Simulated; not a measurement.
Crystal: ScF3.

```
CELL_PARAMETERS angstrom
4.01245 0.00000 0.00000
0.00000 4.01245 0.00000
0.00000 0.00000 4.01245
ATOMIC_POSITIONS crystal
Sc 0.00000 0.00000 0.00000
F 0.00000 0.00000 0.50000
F 0.00000 0.50000 0.00000
F 0.50000 0.00000 0.00000
```

* Program: an electronic-structure code
* Task: relaxation of cell and atoms
* Functional: LDA
* Potentials or basis: built-in PAW
* Cutoff: 420 eV (not typed: the program's choice for these potentials)
* k mesh: 7 × 7 × 7
* Occupations: fermi-dirac, width 0.05 eV
* Spin: no spin polarisation

At the start: volume 16.15 Å³/atom.

Q: Where does the relaxation end?

A: It ends after 6 steps and the volume is 15.68 Å³/atom (-2.9 %); space group Pm-3m (No. 221, to 0.05 Å).

Step by step:
| step | energy change (eV) | largest force (eV/Å) | volume (Å³) |
| --- | --- | --- | --- |
| 1 | 0.0000 | 0.0000 | 64.60 |
| 2 | -0.0214 | 0.0000 | 63.32 |
| 3 | -0.0251 | 0.0000 | 62.82 |
| 4 | -0.0180 | 0.0000 | 62.82 |
| 5 | -0.0186 | 0.0000 | 62.71 |
| 6 | -0.0178 | 0.0000 | 62.71 |

Final structure:
```cif
data_structure
_symmetry_space_group_name_H-M 'P 1'
_symmetry_Int_Tables_number 1
_cell_length_a 3.9730
_cell_length_b 3.9730
_cell_length_c 3.9730
_cell_angle_alpha 90.000
_cell_angle_beta 90.000
_cell_angle_gamma 90.000
_cell_volume 62.71
loop_
_atom_site_label
_atom_site_type_symbol
_atom_site_fract_x
_atom_site_fract_y
_atom_site_fract_z
_atom_site_occupancy
Sc1 Sc 0.00000 0.00000 0.00000 1
F1 F 0.00000 0.00000 0.50000 1
F2 F 0.00000 0.50000 0.00000 1
F3 F 0.50000 0.00000 0.00000 1
```

Caveat: the plane-wave basis is chosen anew once the cell has moved, so the energies of steps on either side of that aren't comparable; the pressure holds a Pulay correction of +0.8 GPa for the finite cutoff; the PAW data sets come from PBE, with cores solved anew for the run's functional, which leaves a small shift of forces and pressure.

Cost: the LDA cell relaxation behind this (4 atoms in its input) took 8.3 s (wall time) on 2 threads of Intel Xeon at 2.7 GHz, with a peak memory of 0.36 GiB. The command was `dft run input.yaml --threads 2 --pin off --max-ram 5632MiB --backend cpu --events-out ev --progress --plain --runs-dir out`. The host was shared with other jobs. The program was a development build.
